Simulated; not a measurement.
# Y2Ni7 (R-3m): equation of state

One table from this session's results is given with a row withheld; the runs are named, their logs left out.

Computed with an electronic-structure code (DFT PBE, scalar-relativistic, plane waves, PAW, unless a step's input says otherwise).

### The structure to begin with

The structure is trigonal, space group R-3m (No. 166). Conventional cell: a = 4.943 Å, b = 4.943 Å, c = 36.284 Å, α = 90.00°, β = 90.00°, γ = 120.00°. Y (site symmetry 3m) is surrounded by 18 Ni at 2.86 to 3.27 Å. Y (site symmetry 3m) has 12 Ni at 2.82 to 3.13 Å and 3 Y at 3.19 Å as nearest neighbours. Ni (site symmetry 3m) has 6 Ni at 2.43 to 2.46 Å as nearest neighbours. Around Ni (site symmetry 3m) lie 6 Ni at 2.44 to 2.45 Å. Ni (site symmetry m) is surrounded by 7 Ni at 2.43 to 2.52 Å. Ni (site symmetry 2/m) has 8 Ni at 2.45 to 2.47 Å as nearest neighbours. Ni (site symmetry -3m) is surrounded by 6 Ni at 2.52 Å.

Coordinates:

```
Y Ni
1.0
     2.47172    1.42705   12.09459
    -2.47172    1.42705   12.09459
     0.00000   -2.85410   12.09459
Y Ni
4 14
Direct
  0.05046 0.05046 0.05046
  0.85304 0.85304 0.85304
  0.94954 0.94954 0.94954
  0.14696 0.14696 0.14696
  0.27826 0.27826 0.27826
  0.61184 0.61184 0.61184
  0.60980 0.10885 0.60980
  0.38816 0.38816 0.38816
  0.50000 0.50000 0.00000
  0.89115 0.39020 0.39020
  0.50000 0.50000 0.50000
  0.10885 0.60980 0.60980
  0.72174 0.72174 0.72174
  0.39020 0.89115 0.39020
  0.60980 0.60980 0.10885
  0.50000 0.00000 0.50000
  0.00000 0.50000 0.50000
  0.39020 0.39020 0.89115
```

This cell comes from an earlier session at PBE: 14.220 Å³/atom at 0.00 GPa, on a 8×8×8 mesh.

Volume factors to run: 0.980, 1.020, 0.960, 1.040.

Set-up of the first run:

input.yaml reads:

```yaml
crystal:
  lattice:
    - [2.4551310946, 1.4174705982, 12.0134131543]
    - [-2.4551310946, 1.4174705982, 12.0134131543]
    - [0.0, -2.8349411969, 12.0134131543]
  atoms:
    - { symbol: "Y", position: [0.0504590523, 0.0504590523, 0.0504590523] }
    - { symbol: "Y", position: [0.8530423236, 0.8530423236, 0.8530423236] }
    - { symbol: "Y", position: [0.9495409477, 0.9495409477, 0.9495409477] }
    - { symbol: "Y", position: [0.1469576764, 0.1469576764, 0.1469576764] }
    - { symbol: Ni, position: [0.2782585032, 0.2782585032, 0.2782585032], spin: 0.25 }
    - { symbol: Ni, position: [0.6118369954, 0.6118369954, 0.6118369954], spin: 0.26 }
    - { symbol: Ni, position: [0.6098021887, 0.1088482418, 0.6098021887], spin: 0.2 }
    - { symbol: Ni, position: [0.3881630046, 0.3881630046, 0.3881630046], spin: 0.26 }
    - { symbol: Ni, position: [0.5, 0.5, 0.0], spin: 0.36 }
    - { symbol: Ni, position: [0.8911517582, 0.3901978113, 0.3901978113], spin: 0.2 }
    - { symbol: Ni, position: [0.5, 0.5, 0.5], spin: 0.11 }
    - { symbol: Ni, position: [0.1088482418, 0.6098021887, 0.6098021887], spin: 0.2 }
    - { symbol: Ni, position: [0.7217414968, 0.7217414968, 0.7217414968], spin: 0.25 }
    - { symbol: Ni, position: [0.3901978113, 0.8911517582, 0.3901978113], spin: 0.2 }
    - { symbol: Ni, position: [0.6098021887, 0.6098021887, 0.1088482418], spin: 0.2 }
    - { symbol: Ni, position: [0.5, 0.0, 0.5], spin: 0.36 }
    - { symbol: Ni, position: [0.0, 0.5, 0.5], spin: 0.36 }
    - { symbol: Ni, position: [0.3901978113, 0.3901978113, 0.8911517582], spin: 0.2 }
basis:
  ecutwfc: 420
  ecutrho_ratio: 4
kpoints:
  mp_grid: { grid: [8, 8, 8] }
hamiltonian:
  xc: pbe
scf:
  occupations: { method: gaussian, width: 0.05 }
output:
  forces: true
  stress: true
  eigenvalues: true
  populations: true
magnetization:
  spin_polarized: true
relax:
  f_tol: 0.01
  max_steps: 40
  cell: { stress_tol: 0.1, fix: [volume] }
```

The run is started by

```
$ dft run input.yaml --threads 8 --pin off --max-ram 22528MiB --backend cpu --events-out ev --progress --plain --runs-dir out
```

Steps of the session up to this table: Scaling the volume by 0.980; At 1.020 of the relaxed volume; Volume × 0.960; Scaling the volume by 1.040.

One of the session's tables, all rows but one given; the rest of the session is left out.

It belongs to the step «Energy and pressure against volume». 

```
volume (Å³/atom)  energy (meV/atom)  pressure (GPa)  moment of atom 9 (μB)
          13.651              10.52            6.17                   0.32
          13.936               2.53            2.92                   0.32
          14.220               0.00            0.00                   0.33
          14.505                  ?               ?                      ?
          14.789               9.15           -4.96                   0.35
```

**Question.** Estimate the row for volume (Å³/atom) = 14.505.

Worked estimate for «energy (meV/atom)». A straight line through the neighbours (14.220, 0.00) and (14.789, 9.15) gives 0.00 + (9.15 − 0.00) × (14.505 − 14.220) / (14.789 − 14.220) = 4.58; a parabola fitted to 3 rows on both sides gives 2.21.

As computed: energy (meV/atom): 2.38; pressure (GPa): -2.62; moment of atom 9 (μB): 0.34. In «energy (meV/atom)» the line misses by +2.20 and the parabola by -0.17.

Caveats from the session: Warnings in the runs' records: stability check not made.

Timing: 5 of the runs behind this (inputs of 18 atoms) needed 8.1 to 8.8 min of wall time each (median 8.3 min), on 8 threads of Arm Neoverse V1. The hosts were shared, so the times are rough. The program was a development build.
